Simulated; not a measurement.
**YRh: changes ranked by their effect on the pressure**

```yaml
crystal:
  lattice:
    - [3.40700, 0.00000, 0.00000]
    - [0.00000, 3.40700, 0.00000]
    - [0.00000, 0.00000, 3.40700]
  atoms:
    - { symbol: Y, position: [0.50000, 0.50000, 0.50000] }
    - { symbol: Rh, position: [0.00000, 0.00000, 0.00000] }
```

Atom numbers follow the list: Y1, Rh2.

The cell is COD entry 2310893, as deposited and not checked against the literature; nothing was relaxed.

Theory: DFT, PBE, all-electron LAPW, scalar-relativistic.

Numerical set-up: a Γ-centred 11×11×11 k mesh, Fermi–Dirac smearing of 0.08 eV, basis error target 0.25 meV/atom, no spin polarisation.

In this reference run the pressure is 2.7 GPa (positive in compression). Each change below is made alone, on the same k mesh, with fractional coordinates held unless an atom is moved; x, y and z are the Cartesian axes.

(1) Order the changes by the shift of the pressure, most negative first.
A. functional pbesol
B. spin-orbit coupling on
C. volume scaled by 0.975
D. volume scaled by 1.025
E. functional lda
F. functional r2scan

Answers

(1) E (-8.6 GPa), A (-5.1 GPa), D (-2.8 GPa), F (-1.7 GPa), B (0.0 GPa), C (+3.2 GPa).

Time and hardware: 7 timed runs behind this (inputs of 2 atoms) needed 19 s to 2.9 min of wall time each (median 22 s), on one thread (processor not recorded). The program was a development build.
